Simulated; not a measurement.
SnP (I4mm): lattice vibrations

```
CELL_PARAMETERS angstrom
-1.91019 1.91019 2.96707
1.91019 -1.91019 2.96707
1.91019 1.91019 -2.96707
ATOMIC_POSITIONS crystal
Sn 0.99390 0.99390 0.00000
P 0.43410 0.43410 0.00000
```

Conventional cell: a = 3.820 Å, b = 3.820 Å, c = 5.934 Å, α = 90.00°, β = 90.00°, γ = 90.00°. Around Sn (atom 1) lie 5 P at 2.61 to 2.72 Å. Around P (atom 2) lie 5 Sn at 2.61 to 2.72 Å.

Computed, not measured; unless marked otherwise by PBEsol, PAW on the program's default frozen-core files (fitted under PBE), scalar-relativistic. k mesh 14×14×14, Fermi-Dirac smearing of 0.050 eV, cutoff 420 eV. The cell was relaxed by PAW under this functional.

Atoms are displaced by 0.0025 Å in the smallest supercells that hold the wave vectors of a 2×2×2 mesh. Negative values stand for unstable modes.

Task: What are the phonon energies at the solved wave vectors, in THz?

Result: 

| q | point | modes (THz) |
| --- | --- | --- |
| 0.000 0.000 0.000 | Gamma | 6.11 (×2), 6.80 |
| 0.500 0.000 0.000 | N | 1.82, 3.45, 4.89, 7.00, 7.09, 8.00 |
| 0.500 0.500 0.000 | X | 2.18, 2.24, 2.70, 7.54, 7.57, 7.63 |
| 0.500 0.500 0.500 | M | 1.81 (×2), 2.97, 5.91 (×2), 8.14 |

Task: Is the structure dynamically stable at these wave vectors?

Result: Yes, no mode is unstable there; wave vectors off this mesh aren't tested.

Task: How do the optical zone-centre modes decompose, and which are active?

Result: Point group 4mm: Γ_opt = E + A1.

```
label   THz      activity    mostly
    E  6.11  IR and Raman  P (79 %)
   A1  6.80  IR and Raman  P (79 %)
```

In a metal the activity is that of symmetry alone; free carriers screen the infrared modes.

Task: The cell is scaled evenly to 42.439 and 44.171 Å³ (from 43.305), with free atoms relaxed and the shape held, so these aren't the values under hydrostatic pressure. What are the mode Grüneisen parameters γ = −d ln ω/d ln V?

Result: For the highest mode, 275.7 cm⁻¹ in the small cell and 267.4 in the large one give γ ≈ 0.76. From the change of the dynamical matrix on each mode:

```json
{"point": "Gamma", "cm⁻¹": "203.8", "γ": "2.69"}
{"point": "Gamma", "cm⁻¹": "226.8", "γ": "-0.08"}
{"point": "N", "cm⁻¹": "60.6", "γ": "0.69"}
{"point": "N", "cm⁻¹": "114.9", "γ": "2.15"}
{"point": "N", "cm⁻¹": "163.2", "γ": "1.57"}
{"point": "N", "cm⁻¹": "233.4", "γ": "1.97"}
{"point": "N", "cm⁻¹": "236.5", "γ": "2.38"}
{"point": "N", "cm⁻¹": "266.9", "γ": "0.53"}
{"point": "X", "cm⁻¹": "72.7", "γ": "-0.35"}
{"point": "X", "cm⁻¹": "74.6", "γ": "0.57"}
{"point": "X", "cm⁻¹": "90.1", "γ": "1.09"}
{"point": "X", "cm⁻¹": "251.5", "γ": "0.52"}
{"point": "X", "cm⁻¹": "252.4", "γ": "2.61"}
{"point": "X", "cm⁻¹": "254.4", "γ": "2.15"}
{"point": "M", "cm⁻¹": "60.4", "γ": "0.49"}
{"point": "M", "cm⁻¹": "99.0", "γ": "-0.09"}
{"point": "M", "cm⁻¹": "197.2", "γ": "3.25"}
{"point": "M", "cm⁻¹": "271.4", "γ": "0.77"}
```

Weighted by the modes' heat capacities at 300 K, the mean on this mesh is 1.40; it moves with the q mesh, and a coarse one overweights the zone boundary. Rows under −0.05 (3 here) are modes that soften under compression and pull towards negative thermal expansion.

Keep in mind: frozen-core PAW files fitted under PBE, their cores solved anew for the functional of the run; responses of metals move with mesh and smearing.

Run time: one of the runs behind this, the PBEsol phonon run, took 24 min (wall time) on one thread of Arm Neoverse V2, with a peak memory of 1.7 GiB. Command: `dft run input.yaml --threads 1 --pin off --max-ram 3072MiB --backend cpu --events-out ev --progress --plain --runs-dir out`. The host was shared, so the time is rough. The program was a development build.
